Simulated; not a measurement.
# ScCu: enthalpy under pressure, worked through

Computed with DFT PBEsol, scalar-relativistic, plane waves, PAW. Run with 420 eV cutoff, 14×14×14 k-mesh, Gaussian smearing of 0.10 eV, no spin polarisation.

Reference structure (relaxed):

```yaml
crystal:
  lattice:
    - [3.20939, 0.00000, 0.00000]
    - [0.00000, 3.20939, 0.00000]
    - [0.00000, 0.00000, 3.20939]
  atoms:
    - { symbol: Sc, position: [0.50000, 0.50000, 0.50000] }
    - { symbol: Cu, position: [0.00000, 0.00000, 0.00000] }
```

Cell and atoms were relaxed at each target pressure within the start's symmetry (Pm-3m), at zero temperature; other phases can be more stable under pressure. H = E + PV with P the target; E is the free energy at the smearing used, whose derivative the pressure is, per atom and counted from zero pressure.

| P (GPa) | V (Å³/atom) | E − E0 (meV) | H − H0 (meV) |
| --- | --- | --- | --- |
| 0 | 16.529 | 0.0 | 0.0 |
| 2 | 16.213 | 1.9 | 204.3 |
| 5 | 15.792 | 10.9 | 503.7 |
| 10 | 15.183 | 39.0 | 986.7 |
| 20 | 14.242 | 125.7 | 1903.5 |
| 40 | 12.933 | 365.0 | 3593.8 |

Thermodynamics gives dH/dP = V along a relaxed path. Integrate V over P by the trapezoid rule and compare with the computed enthalpies.

With 1 eV/Å³ = 160.22 GPa, each step adds the mean volume times ΔP / 160.22:
| P (GPa) | ∫V dP (meV) | H − H0 (meV) | difference (meV) |
| --- | --- | --- | --- |
| 2 | 204.4 | 204.3 | 0.1 |
| 5 | 504.0 | 503.7 | 0.3 |
| 10 | 987.3 | 986.7 | 0.7 |
| 20 | 1905.6 | 1903.5 | 2.1 |
| 40 | 3601.7 | 3593.8 | 7.9 |

V(P) curves upward, so the trapezoid rule runs high; integrating a smooth curve through the same points puts that excess at about 7.4 meV at 40 GPa, against the 7.9 meV found.

At 40 GPa, how much of the enthalpy change is stored energy and how much is the PV term?

E rises by 365 meV/atom and PV is 40 × 12.933 / 160.22 = 3229 meV/atom, so PV makes 90 % of ΔH. So between rival structures at high pressure a small difference in volume can outweigh the difference in energy: 1 % of this volume is worth 32.3 meV/atom at this pressure.

What bulk modulus do the lowest pressures give?

From the pressures that the runs reached, -2.00 GPa (16.882 Å³) and 1.97 GPa (16.213 Å³), B = −ΔP/Δln V = 3.97 / 0.0404 = 98 GPa, a mean over that range.

Run times: 7 of the runs behind this (inputs of 2 atoms) needed 8.1 to 15 s of wall time each (median 13 s), on 1 to 2 threads of Intel Xeon Platinum 8259CL (Skylake/Cascade Lake), where recorded. For example: PBEsol cell relaxation, 13 s on 2 threads. Some hosts were shared, and the program was a development build.
